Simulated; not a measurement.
Debugging a projected density of states of LaPt5, space group P6/mmm (the Python package of the program (0.2.0)).

`lapt5.cif`
```cif
data_LaPt5
_cell_length_a 5.386000
_cell_length_b 5.386000
_cell_length_c 4.376000
_cell_angle_alpha 90.00000
_cell_angle_beta 90.00000
_cell_angle_gamma 120.00000
_symmetry_space_group_name_H-M 'P 1'
_symmetry_Int_Tables_number 1
loop_
_symmetry_equiv_pos_as_xyz
'x, y, z'
loop_
_atom_site_label
_atom_site_type_symbol
_atom_site_fract_x
_atom_site_fract_y
_atom_site_fract_z
La1 La    0.000000    0.000000    0.000000
Pt2 Pt    0.333333    0.666667    0.000000
Pt3 Pt    0.666667    0.333333    0.000000
Pt4 Pt    0.500000    0.000000    0.500000
Pt5 Pt    0.500000    0.500000    0.500000
Pt6 Pt    0.000000    0.500000    0.500000
```

Script `pdos_lapt5.py`:
```python
# -*- coding: utf-8 -*-
from collections import Counter
from dataclasses import dataclass
import json

import dft as az
from ase.io import read
import matplotlib.pyplot as plt
import numpy as np


@dataclass
class RunConfig:
    filling: str = "fermi_dirac"
    width_ev: float = 0.05
    functional: str = "pbesol"


settings = RunConfig()

atoms = read("lapt5.cif")
crystal = az.Crystal.from_ase(atoms)

job = (
    crystal.calculation()
    .occupations(settings.filling, width=settings.width_ev)
    .functional(settings.functional)
    .basis(16 * az.Ha)
    .density_of_states(projected=True, energy_step=0.1)
)
result = job.run(events_out="events.ndjson")
r = result.report
with open("events.ndjson") as stream:
    kinds = Counter(json.loads(line)["event"] for line in stream)
print("events:", {kind: kinds[kind] for kind in ("scf_iter", "scf_done", "notice", "finished")})

dos = result.density_of_states()
energy = np.asarray(dos.energies_ev) - dos.fermi_ev
curves = {}
for site in result.projected_density_of_states().sites:
    for shell in site.shells:
        weight = sum(np.sum(curve.g_bin_mean_per_ev, axis=0) for curve in shell.curves)
        name = f"{site.species} {shell.label}"
        curves[name] = curves.get(name, 0) + weight

window = (energy > -10) & (energy < 4)
fig, ax = plt.subplots(figsize=(5.5, 3.5))
for name, g in curves.items():
    if g[window].max() > 0.05:
        ax.plot(energy[window], g[window], label=name, lw=1)
        print(f"{name:8s} peak {g[window].max():7.3f} states/eV at {energy[window][g[window].argmax()]:6.2f} eV")
ax.set(xlabel="E - E_F (eV)", ylabel="states/eV")
ax.legend(fontsize=7)
fig.tight_layout()
fig.savefig("pdos.png", dpi=100)
```

```console
$ python pdos_lapt5.py
Traceback (most recent call last):
  File "pdos_lapt5.py", line 31, in <module>
    result = job.run(events_out="events.ndjson")
  ...
dft.errors.InputError: no k-points: add .kpoints(mesh), or .kpoints with spacing=, density= or length=, or points= for k-points listed one by one  [kpoints.mp_grid]
```
(Library frames cut from the traceback.)

Find the fault and give the corrected script.

The fault: the k-points aren't stated. Mended:

```diff
--- before
+++ after
@@ -16,2 +16,3 @@
     functional: str = "pbesol"
+    extra_bands: int = 18
 
@@ -27,3 +28,5 @@
     .functional(settings.functional)
+    .kpoints(5)
     .basis(16 * az.Ha)
+    .scf(extra_bands=settings.extra_bands)
     .density_of_states(projected=True, energy_step=0.1)
```

With that change:

Output of `python pdos_lapt5.py`:
```text
DeckWarning: the atoms were moved onto the symmetric positions of the space group found under crystal.symmetry.tolerance 1.0e-5 (fractional; no operation is sought that the atoms, as they stand in a round, miss by more than twice it, and no atom is moved by as much as it), and the run uses the moved positions. Before a round's move an operation carried an atom to 5.39e-6 Å from where it should land, the largest such distance. Atom 1 (counting from 0) moved farthest, by 3.11e-6 Å; the longest [...]
events: {'scf_iter': 7, 'scf_done': 1, 'notice': 2, 'finished': 1}
La 6S    peak   0.390 states/eV at  -4.13 eV
La 5P    peak   0.082 states/eV at  -3.03 eV
La 5D    peak   2.436 states/eV at   3.17 eV
La 4F    peak  49.203 states/eV at   2.67 eV
Pt 6S    peak   1.807 states/eV at  -6.83 eV
Pt 5P    peak   0.053 states/eV at  -4.93 eV
Pt 5D    peak  16.287 states/eV at  -1.73 eV
```
(Warnings from the package without file and line, shortened.)

What to keep in mind:
- The mesh is modest for a metal, so energies can be off by several to tens of meV an atom and pressures by half a GPa or more; differences at equal mesh fare better.
- Peaks are the largest values inside the energy window taken; deeper bands lie outside it.
- Spin-orbit coupling, which matters for elements this heavy, is left out.
- The structure is a deposited one; some such entries were measured under pressure or heat, so a shift against it needn't be the functional's error alone.
- Curves are summed over the cell's atoms. Only shells that the potentials hold have channels, so projections don't add up to the total, least of all where a shell is missing (p of most metals); heights and places of peaks move with the mesh.
- The computed bands are complete only to about 7.8 eV above the Fermi level; beyond that the density of states is undercounted.
- Finished in 8.7 s on 1 thread of Arm Neoverse V1 (shared host), peak memory 0.55 GiB.
